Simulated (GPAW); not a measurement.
# AlAs (F-43m) in GPAW: a series of runs

The runs below take AlAs through dielectric tensor, with PBEsol, PBE.

Program: GPAW 26.7.0. These are calculated values, not measurements. Logs are shortened: lines on timing, memory, paths and dates and some standing lists are left out, and cuts for length are marked. The log counts tension as positive stress, the text compression.

**Measured values to compare with.**

From a printed reference work, textbook, for a bulk crystal of AlAs: high-frequency dielectric constant 8.16.

The results are compared with them further down.

### 1 Starting point

The structure is cubic, space group F-43m (No. 216). Conventional cell: a = 5.661 Å, b = 5.661 Å, c = 5.661 Å, α = 90.00°, β = 90.00°, γ = 90.00°. As (site symmetry -43m) is surrounded by 4 Al at 2.45 Å. Al (site symmetry -43m) has 4 As at 2.45 Å as nearest neighbours.

### 2 Dielectric tensor, PBEsol

run.py

```python
import numpy as np
from ase import Atoms
from ase.dft.bandgap import bandgap
from ase.io import write
from gpaw import GPAW, PW, setup_paths
from gpaw.response.df import DielectricFunction

setup_paths.insert(0, '.')

atoms = Atoms(['As', 'Al'],
              cell=[[0.0, 2.8304, 2.8304],
                    [2.8304, 0.0, 2.8304],
                    [2.8304, 2.8304, 0.0]],
              scaled_positions=[[0.75, 0.75, 0.75],
                                [0.0, 0.0, 0.0]],
              pbc=True)

calc = GPAW(mode=PW(400),
            xc='PBEsol',
            kpts={'size': (7, 7, 7), 'gamma': True},
            occupations={'name': 'fermi-dirac', 'width': 0.001},
            nbands=11,
            convergence={'density': 1e-06},
            maxiter=150,
            txt='gpaw.txt')
atoms.calc = calc
energy = atoms.get_potential_energy()
calc.write('gs.gpw')
write('result.traj', atoms)
print(f'Energy: {energy:.6f} eV')
print('Fermi level:', round(calc.get_fermi_level(), 4), 'eV')
print(f'Gap: {bandgap(calc)[0]:.4f} eV, direct: {bandgap(calc, direct=True)[0]:.4f} eV')

for size in [(20, 20, 20)]:
    name = 'x'.join(str(n) for n in size)
    dense = calc.fixed_density(kpts={'size': size, 'gamma': True},
                               nbands=30, convergence={'bands': 24, 'eigenstates': 1e-7},
                               update_fermi_level=True, txt=f'dense-{name}.txt')
    dense.write(f'{name}.gpw', mode='all')
    df = DielectricFunction(f'{name}.gpw', frequencies=np.array([0.0]), hilbert=False, eta=0.001,
                            ecut=80, nbands=24, intraband=False, txt=f'df-{name}.txt')
    for xc in ['RPA']:
        for direction in ['x', 'y', 'z', [0, 1, 1], [1, 0, 1], [1, 1, 0]]:
            e0, e = df.get_macroscopic_dielectric_constant(xc=xc, direction=direction)
            print(f'{name} {xc} {direction}: {e0:.4f} without, {e:.4f} with local fields')
```

Potentials or basis: PAW data sets generated in the run's folder for this functional, pw.

Run with:

```console
$ gpaw-setup -f PBEsol Al As
$ OMP_NUM_THREADS=1 python run.py
```

gpaw.txt:

```text
__  _  _
 | _ |_)|_||  |
 |__||  | ||/\| - 26.7.0

Input parameters:
  mode=PW(ecut=400.0),
  convergence={'density': 1e-06},
  kpts=MonkhorstPack(size=(7, 7, 7), gamma=True),
  maxiter=150,
  nbands=11,
  occupations=Occupations(name='fermi-dirac', width=0.001),
  xc=XC(name='PBEsol')

Diagonalizing LCAO Hamiltonian
Converting LCAO to pw mode

                    As

       Al

Atoms  # Å, Bohr magnetons
|   | symbol |        x |        y |        z |    initial magnetic moments |
|---|--------|----------|----------|----------|-----------------------------|
| 0 |     As | 4.245600 | 4.245600 | 4.245600 | ( 0.0000,  0.0000,  0.0000) |
| 1 |     Al | 0.000000 | 0.000000 | 0.000000 | ( 0.0000,  0.0000,  0.0000) |

Unit cell  # Å
| periodic |        x |        y |        z |  lengths |    angles |
|----------|----------|----------|----------|----------|-----------|
|      yes | 0.000000 | 2.830400 | 2.830400 | 4.002790 | 60.000000 |
|      yes | 2.830400 | 0.000000 | 2.830400 | 4.002790 | 60.000000 |
|      yes | 2.830400 | 2.830400 | 0.000000 | 4.002790 | 60.000000 |

Number of symmetries: 24
Symmetry operations  # r_c * U_cc + t_c -> r_c
|    | kind |            matrix            |
|----|------|------------------------------|
|  0 |  E   |  1, 0, 0,  0, 1, 0,  0, 0, 1 |
|  1 |  σ   |  1, 0, 0,  0, 0, 1,  0, 1, 0 |
|  2 |  σ   |  1, 0,-1,  0, 1,-1,  0, 0,-1 |
|  3 |  C3  |  1, 0,-1,  0, 0,-1,  0, 1,-1 |
|  4 |  C3  |  1,-1, 0,  0,-1, 1,  0,-1, 0 |
|  5 |  σ   |  1,-1, 0,  0,-1, 0,  0,-1, 1 |
|  6 |  σ   |  0, 1, 0,  1, 0, 0,  0, 0, 1 |
|  7 |  C3  |  0, 1, 0,  0, 0, 1,  1, 0, 0 |
|  8 |  C2  |  0, 1,-1,  1, 0,-1,  0, 0,-1 |
|  9 |  S4  |  0, 1,-1,  0, 0,-1,  1, 0,-1 |
| 10 |  C3  |  0, 0, 1,  1, 0, 0,  0, 1, 0 |
| 11 |  σ   |  0, 0, 1,  0, 1, 0,  1, 0, 0 |
| 12 |  S4  |  0, 0,-1,  1, 0,-1,  0, 1,-1 |
| 13 |  C3  |  0, 0,-1,  0, 1,-1,  1, 0,-1 |
| 14 |  S4  |  0,-1, 1,  1,-1, 0,  0,-1, 0 |
| 15 |  C2  |  0,-1, 1,  0,-1, 0,  1,-1, 0 |
| 16 |  C3  |  0,-1, 0,  1,-1, 0,  0,-1, 1 |
| 17 |  S4  |  0,-1, 0,  0,-1, 1,  1,-1, 0 |
| 18 |  S4  | -1, 1, 0, -1, 0, 1, -1, 0, 0 |
| 19 |  C3  | -1, 1, 0, -1, 0, 0, -1, 0, 1 |
| 20 |  C3  | -1, 0, 1, -1, 1, 0, -1, 0, 0 |
| 21 |  S4  | -1, 0, 1, -1, 0, 0, -1, 1, 0 |
| 22 |  σ   | -1, 0, 0, -1, 1, 0, -1, 0, 1 |
| 23 |  C2  | -1, 0, 0, -1, 0, 1, -1, 1, 0 |

BZ-sampling:
  Number of BZ points: 343
  Number of IBZ points: 20

  Monkhorst-Pack size: [7, 7, 7]
  Monkhorst-Pack shift: [0, 0, 0]

K-points  # in reciprocal-cell coordinates
|     |                                coordinates |     weight |
|-----|--------------------------------------------|------------|
|   0 | (  0.00000000,   0.00000000,   0.00000000) | 0.00291545 |
|   1 | (  0.14285714,   0.14285714,   0.00000000) | 0.01749271 |
|   2 | (  0.14285714,   0.14285714,   0.14285714) | 0.02332362 |
|   3 | (  0.28571429,   0.14285714,   0.14285714) | 0.03498542 |
|   4 | (  0.28571429,   0.28571429,   0.00000000) | 0.01749271 |
|   5 | (  0.28571429,   0.28571429,   0.14285714) | 0.06997085 |
|   6 | (  0.28571429,   0.28571429,   0.28571429) | 0.02332362 |
|   7 | (  0.42857143,  -0.28571429,  -0.28571429) | 0.03498542 |
|   8 | (  0.42857143,   0.28571429,  -0.42857143) | 0.13994169 |
|   9 | (  0.42857143,   0.28571429,  -0.28571429) | 0.06997085 |
| ... |                                            |            |
|  19 | (  0.42857143,   0.42857143,   0.42857143) | 0.02332362 |

Plane wave coefficients: 869
Cutoff: 400.0 eV

Spin-components: 1 (collinear spins)
Bands:           11
Projectors:      10
Spin-degeneracy: 2
Datatype:        complex128

Parallelization:
  kpt:    1
  domain: 1
  band:   1

Density:
  Valence electrons: 8.0
  Components: 1
  Grid points: [20 20 20]
  Charge: 0.0  # |e|

Potential:
  Grid points: [20 20 20]

species:
  As:
    name:    Arsenic
    Z:       33.0
    valence: 5
    core:    28
    charge:  0.0  # [|e|]
    compensation charges:
      type: gauss
      rc: 0.33  # [Å]
      lmax: 2
    cutoffs:
      filter: 1.87  # [Å]
      core: 2.96  # [Å]
    projectors
    | kind |    occ | energy [eV] | rcut [Å] |
    |------|--------|-------------|----------|
    |   4s |  2.000 |     -14.495 |    1.058 |
    |   4p |  3.000 |      -5.197 |    1.058 |
    |    s |        |      12.716 |    1.058 |
    |    p |        |      22.014 |    1.058 |
    |    d |        |       0.000 |    1.058 |

    Using partial waves for As as LCAO basis

  Al:
    name:    Aluminium
    Z:       13.0
    valence: 3
    core:    10
    charge:  0.0  # [|e|]
    compensation charges:
      type: gauss
      rc: 0.34  # [Å]
      lmax: 2
    cutoffs:
      filter: 1.91  # [Å]
      core: 2.36  # [Å]
    projectors
    | kind |    occ | energy [eV] | rcut [Å] |
    |------|--------|-------------|----------|
    |   3s |  2.000 |      -7.715 |    1.085 |
    |   3p |  1.000 |      -2.689 |    1.085 |
    |    s |        |      19.497 |    1.085 |
    |    p |        |      24.522 |    1.085 |
    |    d |        |       0.000 |    1.085 |

    Using partial waves for Al as LCAO basis

Reference energy: -68049.570806  # eV

eigensolver:
  PPCG
  Converge bands: occupied
  niter=2

density mixing:
  MSR1-Mixer
  Pratt-step length: 0.05
  Maximum mixing coefficient: 0.75
  Old densities: 10
  SVD Regularization: 0.005
  Good broyden scale: 1.0
  Trust region scale: 1.0
  Backstep threshold: 4.0
  History deletion threshold: 6.0
  Fourier metric: weight=20.0, sigma=0.015

occupation numbers:
  Fermi-Dirac:
    width: 0.0010  # eV

poisson solver:
  ecut: 3200.0  # eV

xc functional:
  name: PBEsol with 2 nearest neighbor stencil

convergence criteria:
- Maximum integral of absolute [dens]ity change: 1e-06 electrons / valence electron
- Maximum [total energy] change in last 3 cyles: 0.0005 eV / valence electron
- Maximum integral of absolute [eigenst]ate change: 4e-08 eV^2 / valence electron
maximum number of iterations: 150

SCF iterations
|iter     | |      energy | eigst |  dens |
|---------|-|-------------|-------|-------|
|iter:   1| |  -10.201257 | -0.45 |       |
|iter:   2| |  -10.174140 | -2.68 | -0.83 |
|iter:   3| |  -10.043516 | -2.09 | -0.86 |
|iter:   4| |  -10.041935 | -3.53 | -1.49 |
|iter:   5| |  -10.041836c| -4.65 | -2.06 |
|iter:   6| |  -10.041834c| -6.18 | -2.87 |
|iter:   7| |  -10.041834c| -7.82c| -3.80 |
|iter:   8| |  -10.041834c| -8.61c| -4.20 |
|iter:   9| |  -10.041834c| -9.49c| -5.35 |
|iter:  10| |  -10.041834c|-10.01c| -5.83 |
|iter:  11| |  -10.041834c|-11.03c| -6.96c|

Converged in 11 steps
Energy contributions relative to reference atoms: (reference = -68049.570806)

Energy contributions:
  Kinetic:          19.070751
  Coulomb:         -17.010887
  Zero:             -0.018732
  External:          0.000000
  Xc:              -12.082966
  Entropy:          -0.000000
  Spinorbit:         0.000000
  ----------------------------
  Free energy:     -10.041834
  Extrapolated:    -10.041834

dipole moment: (-6.357684, -6.357684, -6.357684)  # |e|*Ang

Fermi level: 4.995
Eigenvalues  # (at kpt = [0.000, 0.000, 0.000])
| band index |      eig [eV] | occ [0-2] |
|------------|---------------|-----------|
|          0 |        -7.666 |     2.000 |
|          1 |         4.218 |     2.000 |
|          2 |         4.218 |     2.000 |
|          3 |         4.218 |     2.000 |
|          4 |         6.194 |     0.000 |
|          5 |         8.483 |     0.000 |
|          6 |         8.483 |     0.000 |
|          7 |         8.483 |     0.000 |
|          8 |        12.967 |     0.000 |
|          9 |        13.239 |     0.000 |
|         10 |        13.239 |     0.000 |

Gap: 1.433 eV
Transition (v -> c):
  (s=0, k=0, n=3, [0.00, 0.00, 0.00]) -> (s=0, k=16, n=4, [0.43, 0.43, 0.00])
Direct/indirect transitions are different
Direct gap: 1.975 eV
Transition at: (s=0, k=0, n=3, [0.00, 0.00, 0.00])
# Writing to gs.gpw (mode='')
```

Wall time 2.7 min (1 thread of Intel Xeon at 2.50GHz (Skylake/Cascade Lake), shared host); peak memory 0.4 GiB.

Results:

```
Free energy                             : -10.0418 eV
Band gap on the k mesh                  : 1.43 eV, indirect (least direct gap 1.98 eV)
Electronic dielectric tensor (diagonal) : 8.78
```

Electronic dielectric tensor:
```
8.78 0.00 0.00
0.00 8.78 0.00
0.00 0.00 8.78
```

Caveat: the long-wavelength limit can be off by a per cent or two.

### 3 Dielectric tensor, PBE

Changes to run.py since step 2:

```diff
@@ -4,6 +4,4 @@
 from ase.io import write
-from gpaw import GPAW, PW, setup_paths
+from gpaw import GPAW, PW
 from gpaw.response.df import DielectricFunction
-
-setup_paths.insert(0, '.')
 
@@ -18,3 +16,3 @@
 calc = GPAW(mode=PW(400),
-            xc='PBEsol',
+            xc='PBE',
             kpts={'size': (7, 7, 7), 'gamma': True},
```

Potentials or basis: GPAW PAW data sets (gpaw-data 1.2.1), pw.

Run with:

```console
$ OMP_NUM_THREADS=1 python run.py
```

gpaw.txt:

```text
__  _  _
 | _ |_)|_||  |
 |__||  | ||/\| - 26.7.0

Input parameters:
  mode=PW(ecut=400.0),
  convergence={'density': 1e-06},
  kpts=MonkhorstPack(size=(7, 7, 7), gamma=True),
  maxiter=150,
  nbands=11,
  occupations=Occupations(name='fermi-dirac', width=0.001),
  xc=XC(name='PBE')

Diagonalizing LCAO Hamiltonian
Converting LCAO to pw mode

                    As

       Al

Atoms  # Å, Bohr magnetons
|   | symbol |        x |        y |        z |    initial magnetic moments |
|---|--------|----------|----------|----------|-----------------------------|
| 0 |     As | 4.245600 | 4.245600 | 4.245600 | ( 0.0000,  0.0000,  0.0000) |
| 1 |     Al | 0.000000 | 0.000000 | 0.000000 | ( 0.0000,  0.0000,  0.0000) |

Unit cell  # Å
| periodic |        x |        y |        z |  lengths |    angles |
|----------|----------|----------|----------|----------|-----------|
|      yes | 0.000000 | 2.830400 | 2.830400 | 4.002790 | 60.000000 |
|      yes | 2.830400 | 0.000000 | 2.830400 | 4.002790 | 60.000000 |
|      yes | 2.830400 | 2.830400 | 0.000000 | 4.002790 | 60.000000 |

Number of symmetries: 24
Symmetry operations  # r_c * U_cc + t_c -> r_c
|    | kind |            matrix            |
|----|------|------------------------------|
|  0 |  E   |  1, 0, 0,  0, 1, 0,  0, 0, 1 |
|  1 |  σ   |  1, 0, 0,  0, 0, 1,  0, 1, 0 |
|  2 |  σ   |  1, 0,-1,  0, 1,-1,  0, 0,-1 |
|  3 |  C3  |  1, 0,-1,  0, 0,-1,  0, 1,-1 |
|  4 |  C3  |  1,-1, 0,  0,-1, 1,  0,-1, 0 |
|  5 |  σ   |  1,-1, 0,  0,-1, 0,  0,-1, 1 |
|  6 |  σ   |  0, 1, 0,  1, 0, 0,  0, 0, 1 |
|  7 |  C3  |  0, 1, 0,  0, 0, 1,  1, 0, 0 |
|  8 |  C2  |  0, 1,-1,  1, 0,-1,  0, 0,-1 |
|  9 |  S4  |  0, 1,-1,  0, 0,-1,  1, 0,-1 |
| 10 |  C3  |  0, 0, 1,  1, 0, 0,  0, 1, 0 |
| 11 |  σ   |  0, 0, 1,  0, 1, 0,  1, 0, 0 |
| 12 |  S4  |  0, 0,-1,  1, 0,-1,  0, 1,-1 |
| 13 |  C3  |  0, 0,-1,  0, 1,-1,  1, 0,-1 |
| 14 |  S4  |  0,-1, 1,  1,-1, 0,  0,-1, 0 |
| 15 |  C2  |  0,-1, 1,  0,-1, 0,  1,-1, 0 |
| 16 |  C3  |  0,-1, 0,  1,-1, 0,  0,-1, 1 |
| 17 |  S4  |  0,-1, 0,  0,-1, 1,  1,-1, 0 |
| 18 |  S4  | -1, 1, 0, -1, 0, 1, -1, 0, 0 |
| 19 |  C3  | -1, 1, 0, -1, 0, 0, -1, 0, 1 |
| 20 |  C3  | -1, 0, 1, -1, 1, 0, -1, 0, 0 |
| 21 |  S4  | -1, 0, 1, -1, 0, 0, -1, 1, 0 |
| 22 |  σ   | -1, 0, 0, -1, 1, 0, -1, 0, 1 |
| 23 |  C2  | -1, 0, 0, -1, 0, 1, -1, 1, 0 |

BZ-sampling:
  Number of BZ points: 343
  Number of IBZ points: 20

  Monkhorst-Pack size: [7, 7, 7]
  Monkhorst-Pack shift: [0, 0, 0]

K-points  # in reciprocal-cell coordinates
|     |                                coordinates |     weight |
|-----|--------------------------------------------|------------|
|   0 | (  0.00000000,   0.00000000,   0.00000000) | 0.00291545 |
|   1 | (  0.14285714,   0.14285714,   0.00000000) | 0.01749271 |
|   2 | (  0.14285714,   0.14285714,   0.14285714) | 0.02332362 |
|   3 | (  0.28571429,   0.14285714,   0.14285714) | 0.03498542 |
|   4 | (  0.28571429,   0.28571429,   0.00000000) | 0.01749271 |
|   5 | (  0.28571429,   0.28571429,   0.14285714) | 0.06997085 |
|   6 | (  0.28571429,   0.28571429,   0.28571429) | 0.02332362 |
|   7 | (  0.42857143,  -0.28571429,  -0.28571429) | 0.03498542 |
|   8 | (  0.42857143,   0.28571429,  -0.42857143) | 0.13994169 |
|   9 | (  0.42857143,   0.28571429,  -0.28571429) | 0.06997085 |
| ... |                                            |            |
|  19 | (  0.42857143,   0.42857143,   0.42857143) | 0.02332362 |

Plane wave coefficients: 869
Cutoff: 400.0 eV

Spin-components: 1 (collinear spins)
Bands:           11
Projectors:      10
Spin-degeneracy: 2
Datatype:        complex128

Parallelization:
  kpt:    1
  domain: 1
  band:   1

Density:
  Valence electrons: 8.0
  Components: 1
  Grid points: [20 20 20]
  Charge: 0.0  # |e|

Potential:
  Grid points: [20 20 20]

species:
  As:
    name:    Arsenic
    Z:       33.0
    valence: 5
    core:    28
    charge:  0.0  # [|e|]
    compensation charges:
      type: gauss
      rc: 0.33  # [Å]
      lmax: 2
    cutoffs:
      filter: 1.87  # [Å]
      core: 2.96  # [Å]
    projectors
    | kind |    occ | energy [eV] | rcut [Å] |
    |------|--------|-------------|----------|
    |   4s |  2.000 |     -14.487 |    1.058 |
    |   4p |  3.000 |      -5.196 |    1.058 |
    |    s |        |      12.725 |    1.058 |
    |    p |        |      22.016 |    1.058 |
    |    d |        |       0.000 |    1.058 |

    Using partial waves for As as LCAO basis

  Al:
    name:    Aluminium
    Z:       13.0
    valence: 3
    core:    10
    charge:  0.0  # [|e|]
    compensation charges:
      type: gauss
      rc: 0.34  # [Å]
      lmax: 2
    cutoffs:
      filter: 1.91  # [Å]
      core: 2.36  # [Å]
    projectors
    | kind |    occ | energy [eV] | rcut [Å] |
    |------|--------|-------------|----------|
    |   3s |  2.000 |      -7.753 |    1.085 |
    |   3p |  1.000 |      -2.712 |    1.085 |
    |    s |        |      19.459 |    1.085 |
    |    p |        |      24.499 |    1.085 |
    |    d |        |       0.000 |    1.085 |

    Using partial waves for Al as LCAO basis

Reference energy: -68106.396865  # eV

eigensolver:
  PPCG
  Converge bands: occupied
  niter=2

density mixing:
  MSR1-Mixer
  Pratt-step length: 0.05
  Maximum mixing coefficient: 0.75
  Old densities: 10
  SVD Regularization: 0.005
  Good broyden scale: 1.0
  Trust region scale: 1.0
  Backstep threshold: 4.0
  History deletion threshold: 6.0
  Fourier metric: weight=20.0, sigma=0.015

occupation numbers:
  Fermi-Dirac:
    width: 0.0010  # eV

poisson solver:
  ecut: 3200.0  # eV

xc functional:
  name: PBE with 2 nearest neighbor stencil

convergence criteria:
- Maximum integral of absolute [dens]ity change: 1e-06 electrons / valence electron
- Maximum [total energy] change in last 3 cyles: 0.0005 eV / valence electron
- Maximum integral of absolute [eigenst]ate change: 4e-08 eV^2 / valence electron
maximum number of iterations: 150

SCF iterations
|iter     | |      energy | eigst |  dens |
|---------|-|-------------|-------|-------|
|iter:   1| |   -9.473902 | -0.45 |       |
|iter:   2| |   -9.449633 | -2.66 | -0.83 |
|iter:   3| |   -9.346137 | -2.06 | -0.86 |
|iter:   4| |   -9.347230 | -3.50 | -1.46 |
|iter:   5| |   -9.347393c| -4.57 | -2.02 |
|iter:   6| |   -9.347403c| -6.14 | -2.83 |
|iter:   7| |   -9.347404c| -7.71c| -3.76 |
|iter:   8| |   -9.347404c| -8.56c| -4.18 |
|iter:   9| |   -9.347404c| -9.16c| -5.27 |
|iter:  10| |   -9.347404c| -9.47c| -5.72 |
|iter:  11| |   -9.347404c|-10.69c| -6.83c|

Converged in 11 steps
Energy contributions relative to reference atoms: (reference = -68106.396865)

Energy contributions:
  Kinetic:          19.522980
  Coulomb:         -17.295910
  Zero:             -0.015623
  External:          0.000000
  Xc:              -11.558851
  Entropy:          -0.000000
  Spinorbit:         0.000000
  ----------------------------
  Free energy:      -9.347404
  Extrapolated:     -9.347404

dipole moment: (-6.361026, -6.361026, -6.361026)  # |e|*Ang

Fermi level: 5.092
Eigenvalues  # (at kpt = [0.000, 0.000, 0.000])
| band index |      eig [eV] | occ [0-2] |
|------------|---------------|-----------|
|          0 |        -7.550 |     2.000 |
|          1 |         4.311 |     2.000 |
|          2 |         4.311 |     2.000 |
|          3 |         4.311 |     2.000 |
|          4 |         6.375 |     0.000 |
|          5 |         8.603 |     0.000 |
|          6 |         8.603 |     0.000 |
|          7 |         8.603 |     0.000 |
|          8 |        13.223 |     0.000 |
|          9 |        13.347 |     0.000 |
|         10 |        13.347 |     0.000 |

Gap: 1.542 eV
Transition (v -> c):
  (s=0, k=0, n=3, [0.00, 0.00, 0.00]) -> (s=0, k=16, n=4, [0.43, 0.43, 0.00])
Direct/indirect transitions are different
Direct gap: 2.064 eV
Transition at: (s=0, k=0, n=3, [0.00, 0.00, 0.00])
# Writing to gs.gpw (mode='')
```

Wall time 2.8 min (1 thread of Intel Xeon at 2.50GHz (Skylake/Cascade Lake), shared host); peak memory 0.4 GiB.

What came out:

| Property | Result |
| --- | --- |
| Free energy | -9.3474 eV |
| Band gap on the k mesh | 1.54 eV, indirect (least direct gap 2.06 eV) |
| Electronic dielectric tensor (diagonal) | 8.51 |

Electronic dielectric tensor:
```
8.51 0.00 0.00
0.00 8.51 0.00
0.00 0.00 8.51
```

Caveat: the long-wavelength limit can be off by a per cent or two.

### 4 Comparison with measurements

Step 2. Against the measured high-frequency dielectric constant of AlAs, 8.16 (a printed reference work, textbook), the calculated 8.78 is off by +7.6 %.

Step 3. Measured high-frequency dielectric constant of AlAs: 8.16 (a printed reference work, textbook). This calculation gives 8.51 (+4.3 %).
